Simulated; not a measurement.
Starting structure, (001) slab as cut from the bulk (LiBeSb, P6_3mc (No. 186), (0 0 1) face):

```xyz
12
Lattice="4.1645 0.0000 0.0000 -2.0823 3.6066 0.0000 0.0000 0.0000 26.9332" Properties=species:S:1:pos:R:3 pbc="T T T"
Sb    0.0000    2.4044    7.5000
Be    2.0823    1.2022    8.2934
Li    0.0000    0.0000    9.2773
Sb    2.0823    1.2022   10.8853
Be    0.0000    2.4044   11.6787
Li    0.0000    0.0000   12.6626
Sb    0.0000    2.4044   14.2706
Be    2.0823    1.2022   15.0640
Li    0.0000    0.0000   16.0479
Sb    2.0823    1.2022   17.6558
Be    0.0000    2.4044   18.4493
Li    0.0000    0.0000   19.4332
```

Theory: DFT PBE, scalar-relativistic, plane waves, PAW. Plane waves to 420 eV, a k mesh through Γ of 9×9×1 on the computed 12-atom cell and Gaussian smearing (0.05 eV); no spin polarisation. A dipole correction removes the field between periodic images along c.

All atoms are free. The cell is fixed. Force threshold 0.02 eV/Å.

(1) Where does it end?

Spin-orbit coupling is left out, which matters for the bands of heavy elements. Charge leaks into the vacuum, so work functions can be off.

Results:

(1) The energy falls by 0.185 eV in 6 steps, to:

```xyz
12
Lattice="4.1645 0.0000 0.0000 -2.0823 3.6066 0.0000 0.0000 0.0000 26.9332" Properties=species:S:1:pos:R:3 pbc="T T T"
Sb    0.0000    2.4044    7.4647
Be    2.0823    1.2022    8.1312
Li    0.0000    0.0000    9.0905
Sb    2.0823    1.2022   10.8973
Be    0.0000    2.4044   11.6278
Li    0.0000    0.0000   12.5964
Sb    0.0000    2.4044   14.3512
Be    2.0823    1.2022   14.9768
Li    0.0000    0.0000   16.1421
Sb    2.0823    1.2022   17.9472
Be    0.0000    2.4044   18.3970
Li    0.0000    0.0000   19.5958
```

Wall time of the runs: PBE cell relaxation (6 atoms), 26 s on one thread of Intel Xeon 6975P-C (Granite Rapids); PBE relaxation (12 atoms), 87 s on one thread (processor not recorded). The times give a sense of scale, and aren't a controlled comparison. Some hosts were shared, and the program was a development build.
